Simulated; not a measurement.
# MgSe: strain and displacement

```xyz
4
Lattice="4.2215 0.0000 0.0000 -2.1107 3.6559 0.0000 0.0000 0.0000 6.8167" Properties=species:S:1:pos:R:3 pbc="T T T"
Mg    2.1107    1.2186    3.3969
Mg    0.0000    2.4373    6.8052
Se    2.1107    1.2186    5.9761
Se    0.0000    2.4373    2.5678
```

Atom numbers follow the list: Mg1, Mg2, Se3, Se4.

Structure from Materials Project entry mp-1018040 (possibly hypothetical), not relaxed further.

Method: DFT, PBE, all-electron LAPW, scalar-relativistic.

The runs use a Γ-centred 7×7×4 k mesh, Fermi–Dirac smearing of 0.01 eV, basis error target 0.5 meV/atom, no spin polarisation.

The unchanged cell is at 1.13 GPa.

Semilocal functionals give too small gaps.

x, y and z are the Cartesian axes of the cell as listed; fractional coordinates follow a strain, and an engineering shear is twice the off-diagonal strain component.

With this change (equal xy, yz and zx engineering shear strains of -3 %), what becomes of the energy and stress and forces and gap?

Energy change +6 meV/atom; stress change (xx, yy, zz, yz, xz, xy) 0.10, 0.07, 0.03, 0.64, 0.64, 1.00 GPa, compression positive; change of the force on Se3 (-0.301, -0.121, -0.019) eV/Å; gap on the k mesh 2.66 → 2.59 eV.

With this change (equal xy, yz and zx engineering shear strains of -1 %), what becomes of the energy and stress and forces and gap?

Energy change under 1 meV/atom; stress change (xx, yy, zz, yz, xz, xy) 0.01, 0.01, 0.00, 0.21, 0.21, 0.33 GPa, compression positive; change of the force on Se3 (-0.095, -0.036, -0.002) eV/Å; gap on the k mesh 2.66 → 2.65 eV.

With this change (equal xy, yz and zx engineering shear strains of +2 %), what becomes of the energy and stress and forces and gap?

Energy change +3 meV/atom; stress change (xx, yy, zz, yz, xz, xy) 0.04, 0.03, 0.01, -0.42, -0.42, -0.66 GPa, compression positive; change of the force on Se3 (0.175, 0.061, -0.008) eV/Å; gap on the k mesh 2.66 → 2.64 eV.

With this change (equal xy, yz and zx engineering shear strains of -2 %), what becomes of the energy and stress and forces and gap?

Energy change +3 meV/atom; stress change (xx, yy, zz, yz, xz, xy) 0.04, 0.03, 0.01, 0.43, 0.43, 0.67 GPa, compression positive; change of the force on Se3 (-0.195, -0.077, -0.009) eV/Å; gap on the k mesh 2.66 → 2.62 eV.

With equal xy, yz and zx engineering shear strains of +1 %: energy change under 1 meV/atom; stress change (xx, yy, zz, yz, xz, xy) 0.01, 0.01, 0.00, -0.21, -0.21, -0.33 GPa, compression positive; change of the force on Se3 (0.090, 0.033, -0.002) eV/Å; gap on the k mesh 2.66 → 2.65 eV.

With this change (equal xy, yz and zx engineering shear strains of +3 %), what becomes of the energy and stress and forces and gap?

Energy change +6 meV/atom; stress change (xx, yy, zz, yz, xz, xy) 0.09, 0.07, 0.03, -0.63, -0.63, -0.98 GPa, compression positive; change of the force on Se3 (0.256, 0.087, -0.019) eV/Å; gap on the k mesh 2.66 → 2.61 eV.

Cost: 7 timed runs behind this (inputs of 4 atoms) needed 73 s to 3.3 min of wall time each (median 3 min), on one thread of Arm Neoverse V1. Launch command of the longest: `dft run input.yaml --threads 1 --pin off --max-ram 6144MiB --backend cpu --events-out ev --progress --plain --runs-dir out`. The hosts were shared, and the program was a development build.
